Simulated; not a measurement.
**C on a N site in GaN**

Theory: DFT PBE, scalar-relativistic, plane waves, PAW. Run with 420 eV cutoff, 1×1×1 k-mesh, Gaussian smearing of 0.01 eV, collinear spin in charge 0 alone.

Host crystal, relaxed:

```xyz
2
Lattice="0.0000 2.2742 2.2742 2.2742 0.0000 2.2742 2.2742 2.2742 0.0000" Properties=species:S:1:pos:R:3 pbc="T T T"
Ga    0.0000    0.0000    0.0000
N     3.4114    3.4114    3.4114
```

Supercell of 16 atoms, rows in host cell vectors: 0 -2 2; 0 0 2; -2 0 2. Atoms relax at the host's cell, keeping the symmetry that the supercell leaves at the site. The cell is small, so energies carry finite-size errors of tenths of an eV. The zone centre alone is far too coarse a mesh for this cell, so the numbers show that error and aren't the defect's converged properties. The host's Kohn–Sham gap is 1.54 eV.

Defect: C on a N site, charge -1.

Command:

```bash
dft run input.yaml --threads 4 --pin off --max-ram 8192MiB --backend cpu --events-out ev --progress --plain --runs-dir out
```

The input:

```yaml
crystal:
  lattice:
    - [0.0, 4.5484769755, -4.5484769755]
    - [4.5484769755, 4.5484769755, 0.0]
    - [4.5484769755, 0.0, -4.5484769755]
  atoms:
    - { symbol: Ga, position: [0.0001776961, 0.0001776961, 0.4994669117] }
    - { symbol: Ga, position: [0.0001356929, 0.499954769, 0.499954769] }
    - { symbol: Ga, position: [0.499954769, 0.0001356929, 0.499954769] }
    - { symbol: Ga, position: [0.499954769, 0.499954769, 0.499954769] }
    - { symbol: Ga, position: [0.0001776961, 0.0001776961, 1.0001776961] }
    - { symbol: Ga, position: [0.0001776961, 0.4994669117, 1.0001776961] }
    - { symbol: Ga, position: [0.4994669117, 0.0001776961, 1.0001776961] }
    - { symbol: Ga, position: [0.499954769, 0.499954769, 1.0001356929] }
    - { symbol: C, position: [0.125, 0.125, 0.125] }
    - { symbol: "N", position: [0.1254785823, 0.6245214177, 0.1254785823] }
    - { symbol: "N", position: [0.6245214177, 0.1254785823, 0.1254785823] }
    - { symbol: "N", position: [0.6245214177, 0.6245214177, 0.1254785823] }
    - { symbol: "N", position: [0.1254785823, 0.1254785823, 0.6245214177] }
    - { symbol: "N", position: [0.1254785823, 0.6245214177, 0.6245214177] }
    - { symbol: "N", position: [0.6245214177, 0.1254785823, 0.6245214177] }
    - { symbol: "N", position: [0.625, 0.625, 0.625] }
  host:
    lattice:
      - [0.0, 2.2742384878, 2.2742384878]
      - [2.2742384878, 0.0, 2.2742384878]
      - [2.2742384878, 2.2742384878, 0.0]
    atoms:
      - { symbol: Ga, position: [0.0, 0.0, 0.0] }
      - { symbol: "N", position: [0.75, 0.75, 0.75] }
total_charge: -1
basis:
  ecutwfc: 420
  xc_grid: 2
kpoints:
  mp_grid: { grid: [1, 1, 1], shift: [0.0, 0.0, 0.0] }
hamiltonian:
  xc: pbe
scf:
  occupations: { method: gaussian, width: 0.01 }
output:
  forces: true
  stress: false
  eigenvalues: true
  charged_corrections:
    defect_position: [0.125, 0.125, 0.125]
    epsilon: [[10.9988, 0.0, 0.0], [0.0, 10.9988, 0.0], [0.0, 0.0, 10.9988]]
relax:
  adjacent_minimum: "off"
  f_tol: 0.025
  max_steps: 45
```

From the output:

```
Warning: RAYON_NUM_THREADS=4 ignored (pool sized by the plan → 4); use --threads N
Crystal: 16 atoms, lattice volume = 188.204 Å³
Basis set: ecut = 420 eV, 3695 PW (Γ), exchange–correlation on 90×90×90 points (8 copies of the dense FFT grid, shifted against one another)
Bands: 88, of which v1, the nominal top of the filled ones, is band 72 counted from 1 (71 counted from 0)
Symmetry: 24 space group operations
Space group: F-43m (ITA 216), of the structure as read, at distance tolerance 5.7e-5 Å
k-points: 1
relax step   1: F+E_penalty+E_count = -33182.73227191 eV  Δ(F+E_penalty+E_count) = +0.000e0 eV  max|allowed force component| = 6.457e-1 eV/Å  Δτ_max = 0.0000 Å
relax step   2: F+E_penalty+E_count = -33182.81893519 eV  Δ(F+E_penalty+E_count) = -8.666e-2 eV  max|allowed force component| = 1.263e-1 eV/Å  Δτ_max = 0.0304 Å
relax step   3: F+E_penalty+E_count = -33182.82307557 eV  Δ(F+E_penalty+E_count) = -4.140e-3 eV  max|allowed force component| = 4.431e-2 eV/Å  Δτ_max = 0.0050 Å
relax step   4: F+E_penalty+E_count = -33182.82340210 eV  Δ(F+E_penalty+E_count) = -3.265e-4 eV  max|allowed force component| = 5.739e-4 eV/Å  Δτ_max = 0.0022 Å
SCF converged after 6 iterations
Free energy (F): -33182.823402 eV
E sigma→0 (E₀):  -33182.823402 eV
Fermi energy:    10.993287 eV
```

The relaxation gained 0.09 eV in 4 steps. The run took 2.1 s on 4 threads of Intel(R) Xeon(R) Platinum 8488C (Sapphire Rapids), with other jobs on the host, peak memory 0.46 GiB.